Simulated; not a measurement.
**Calculated gradients around a point defect for ZnS with Se replacing S**

Defect: Se replacing S, neutral cell, 32 atoms; a supercell of ZnS (wurtzite type, P6_3mc) built from a COD entry, with all atoms left at the host's positions.

```cif
data_structure
_symmetry_space_group_name_H-M 'P 1'
_symmetry_Int_Tables_number 1
_cell_length_a 7.6220
_cell_length_b 7.6220
_cell_length_c 12.4680
_cell_angle_alpha 90.000
_cell_angle_beta 90.000
_cell_angle_gamma 120.000
_cell_volume 627.29
loop_
_atom_site_label
_atom_site_type_symbol
_atom_site_fract_x
_atom_site_fract_y
_atom_site_fract_z
_atom_site_occupancy
Zn1 Zn 0.16667 0.33333 0.00000 1
Zn2 Zn 0.16667 0.33333 0.50000 1
Zn3 Zn 0.16667 0.83333 0.00000 1
Zn4 Zn 0.16667 0.83333 0.50000 1
Zn5 Zn 0.66667 0.33333 0.00000 1
Zn6 Zn 0.66667 0.33333 0.50000 1
Zn7 Zn 0.66667 0.83333 0.00000 1
Zn8 Zn 0.66667 0.83333 0.50000 1
Zn9 Zn 0.33333 0.16667 0.25000 1
Zn10 Zn 0.33333 0.16667 0.75000 1
Zn11 Zn 0.33333 0.66667 0.25000 1
Zn12 Zn 0.33333 0.66667 0.75000 1
Zn13 Zn 0.83333 0.16667 0.25000 1
Zn14 Zn 0.83333 0.16667 0.75000 1
Zn15 Zn 0.83333 0.66667 0.25000 1
Zn16 Zn 0.83333 0.66667 0.75000 1
Se17 Se 0.16667 0.33333 0.19250 1
S18 S 0.16667 0.33333 0.69250 1
S19 S 0.16667 0.83333 0.19250 1
S20 S 0.16667 0.83333 0.69250 1
S21 S 0.66667 0.33333 0.19250 1
S22 S 0.66667 0.33333 0.69250 1
S23 S 0.66667 0.83333 0.19250 1
S24 S 0.66667 0.83333 0.69250 1
S25 S 0.33333 0.16667 0.44250 1
S26 S 0.33333 0.16667 0.94250 1
S27 S 0.33333 0.66667 0.44250 1
S28 S 0.33333 0.66667 0.94250 1
S29 S 0.83333 0.16667 0.44250 1
S30 S 0.83333 0.16667 0.94250 1
S31 S 0.83333 0.66667 0.44250 1
S32 S 0.83333 0.66667 0.94250 1
```

Sites (sets of like atoms) are named by element and the number of their first atom in this list.

The defect sits at fractional position (0.1667, 0.3333, 0.1925).

Level of theory: DFT, PBE, plane waves and PAW, scalar-relativistic, 420 eV cutoff, Γ-centred 3×3×2 k-points, Fermi–Dirac smearing 0.01 eV.

V_zz is the principal component of the electric field gradient with the largest magnitude, η = (V_xx − V_yy)/V_zz and C_Q = eQV_zz/h.

Moments used: Q(67Zn) = 122.0 mb; Q(33S) = -69.40 mb. A dash for C_Q marks nuclei without such a moment.

The last gradient column comes from a run on the pure host: its own cell of 4 atoms at the same lattice, PBE, 10×10×6 k-points, atoms as given. Small differences can come from the two k-meshes. The host run has forces up to 0.3 eV/Å, so its positions are off equilibrium and its gradients hang on them.

Task: What gradients do the nuclei at and around the defect feel?

Result: The run is not spin-polarised.

| site | atoms alike | distance (Å) | to the next image (Å) | V_zz (10²¹ V/m²) | η | C_Q (MHz) | V_zz (η) in the pure host |
| --- | --- | --- | --- | --- | --- | --- | --- |
| Se | 1 | 0.00 | 7.62 | -0.59 | 0.00 | – | S -0.62 (0.00) |
| Zn9 | 3 | 2.31 | 5.87 | 2.22 | 0.56 | 6.56 | 1.82 (0.00) |
| Zn1 | 1 | 2.40 | 7.99 | 0.86 | 0.00 | 2.54 | 1.82 (0.00) |
| S19 | 3 | 3.81 | 3.81 | -0.48 | 0.77 | 0.804 | -0.62 (0.00) |
| S25 | 3 | 3.82 | 6.60 | -0.66 | 0.04 | 1.11 | -0.62 (0.00) |
| S26 | 3 | 3.82 | 6.60 | -0.65 | 0.14 | 1.08 | -0.62 (0.00) |
| Zn16 | 1 | 7.06 | 7.06 | 1.85 | 0.00 | 5.45 | 1.82 (0.00) |
| S20 | 3 | 7.31 | 7.31 | -0.58 | 0.00 | 0.981 | -0.62 (0.00) |

The nearest sites are listed, then the nearest (where missing) and the farthest of each element: 8 of 16 sites, with |V_zz| up to 1.84 on the others.

Against the pure host, among the host's own atoms, the gradient tensor moves most on Zn1 at 2.40 Å, by 0.95 along its most changed direction (V_zz from 1.82 to 0.86); on S20, the farthest listed (7.31 Å), it moves by 0.04.

The impurity has 4 Zn at 2.31–2.40 Å.

The defect repeats with the cell of 32 atoms, so it feels its images. S19, Zn16 and S20 lie about as near to a second image as to the first, so V_zz and η there (zeros too) aren't those beside a lone defect. The neighbours have not yet relaxed around the defect (largest force 1.0 eV/Å), and relaxing can change the values around it severalfold.

Cost: of two timed runs behind this (inputs of 4 to 32 atoms), the shorter took 22 s of wall time and the longer 2.2 min, on one thread of Arm Neoverse N1 or Arm Neoverse V1. Launch command: `dft run input.yaml --threads 1 --pin off --max-ram 3072MiB --backend cpu --events-out ev --progress --plain --runs-dir out`. The machines were shared, and the program was a development build.
